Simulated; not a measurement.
# LaTiO3: a single-point run

The task is a single-point run on LaTiO3. The structure is shown as the input types it.

Method: DFT, PBE, all-electron LAPW, scalar-relativistic.

## Step 1: The starting structure

The structure is cubic, space group Pm-3m (No. 221). The conventional cell has a = 3.920 Å, b = 3.920 Å, c = 3.920 Å, α = 90.00°, β = 90.00°, γ = 90.00°. La (site symmetry m-3m) is surrounded by 12 O at 2.77 Å. Around Ti (site symmetry m-3m) lie 6 O at 1.96 Å. Around O (site symmetry 4/mmm) lie 2 Ti at 1.96 Å and 4 La at 2.77 Å.

Coordinates:

```xyz
5
Lattice="3.9200 0.0000 0.0000 0.0000 3.9200 0.0000 0.0000 0.0000 3.9200" Properties=species:S:1:pos:R:3 pbc="T T T"
La    0.0000    0.0000    0.0000
Ti    1.9600    1.9600    1.9600
O     1.9600    1.9600    0.0000
O     0.0000    1.9600    1.9600
O     1.9600    0.0000    1.9600
```

## Step 2: Running it

Input file input.yaml:

```yaml
crystal:
  lattice:
    - [3.92, 0.0, 0.0]
    - [0.0, 3.92, 0.0]
    - [0.0, 0.0, 3.92]
  atoms:
    - { symbol: La, position: [0.0, 0.0, 0.0] }
    - { symbol: Ti, position: [0.5, 0.5, 0.5] }
    - { symbol: O, position: [0.5, 0.5, 0.0] }
    - { symbol: O, position: [0.0, 0.5, 0.5] }
    - { symbol: O, position: [0.5, 0.0, 0.5] }
kpoints:
  mp_grid: { grid: [8, 8, 8] }
  band_path:
    path:
      - [0.0, 0.0, 0.0]
      - [0.0, 0.5, 0.0]
      - [0.5, 0.5, 0.0]
      - [0.0, 0.0, 0.0]
      - [0.5, 0.5, 0.5]
      - [0.0, 0.5, 0.0]
      - [0.5, 0.5, 0.5]
      - [0.5, 0.5, 0.0]
    npoints: 8
scf:
  occupations: { method: fermi_dirac, width: 0.05 }
hamiltonian:
  xc: pbe
  pseudopotentials: { kind: all_electron, lapw: { basis_error: 0.001 } }
output:
  forces: true
  stress: true
  eigenvalues: true
  populations: true
  dos: { projected: true, de: 0.2, e_range: [-14, 8] }
```

The log of the run:

```text
La: projections on atomic orbitals take those of the free atom 1s2 2s2 2p6 3s2 3p6 3d10 4s2 4p6 4d10 4f0 5s2 5p6 5d1 6s2, of charge +0.00 (hamiltonian.pseudopotentials.projection_atoms)
Ti: projections on atomic orbitals take those of the free atom 1s2 2s2 2p6 3s2 3p6 3d2 4s2, of charge +0.00 (hamiltonian.pseudopotentials.projection_atoms)
O: projections on atomic orbitals take those of the free atom 1s2 2s2 2p4, of charge +0.00 (hamiltonian.pseudopotentials.projection_atoms)
LAPW: plane waves up to 10.294 Å⁻¹, error target 1.0e-3 eV per atom; small_component_spin mean_spin; O in spheres of 0.913 Å, 8 of its electrons in bands, Dirac shells []; Ti in spheres of 1.047 Å, 20 of its electrons in bands, Dirac shells []; La in spheres of 1.128 Å, 29 of its electrons in bands, Dirac shells []
Engine: dft
Pseudopotentials: kind: all_electron
Pseudopotential: La, LAPW, valence charge 29, Koelling and Harmon's equation, gaussian nucleus
Pseudopotential: Ti, LAPW, valence charge 20, Koelling and Harmon's equation, gaussian nucleus
Pseudopotential: O, LAPW, valence charge 8, Koelling and Harmon's equation, gaussian nucleus
Functional definition: PBE
  parameter kappa = 0.804
  parameter beta = 0.06672455060314922
  exchange = pbe_x(kappa = kappa, mu = beta*pi^2/3)
  correlation = pbe_c(beta = beta)
Crystal: 5 atoms, lattice volume = 60.236 Å³
Basis set: ecut = 403.7469166633831 eV, 1141 PW (Γ), exchange–correlation at level 2
Bands: 44, of which v1, the nominal top of the filled ones, is band 37 counted from 1 (36 counted from 0)
Symmetry: 48 space group operations
Space group: Pm-3m (ITA 221), of the structure as read, at distance tolerance 3.9e-5 Å
k-points: 35 of 512
Non-local potential: La, projectors of the file, none
Non-local potential: Ti, projectors of the file, none
Non-local potential: O, projectors of the file, none
Initial density: superposition of atomic densities (chi_scale 0.1, normalization cell, long waves kept (reshape's long-wave potential 0.00 eV rms))
Initial wavefunctions: plane waves of lowest kinetic energy (no species holds an atomic orbital)
Functional: x = pbe(κ = 0.804, μ = 0.2195149727645171), c = pbe(β = 0.06672455060314922)
```

It took 40 min on 2 threads, shared host.

## Step 3: Reading the log

The clock ran out. What it printed up to there is unfinished.

The size of the job: 5 atoms, 44 bands.

Fix: allow more time or more cores.

## Step 4: Outcome

| quantity | value |
| --- | --- |
| ending | out of time |
| cause | time limit |

What this shows: Nothing from this run should be quoted.
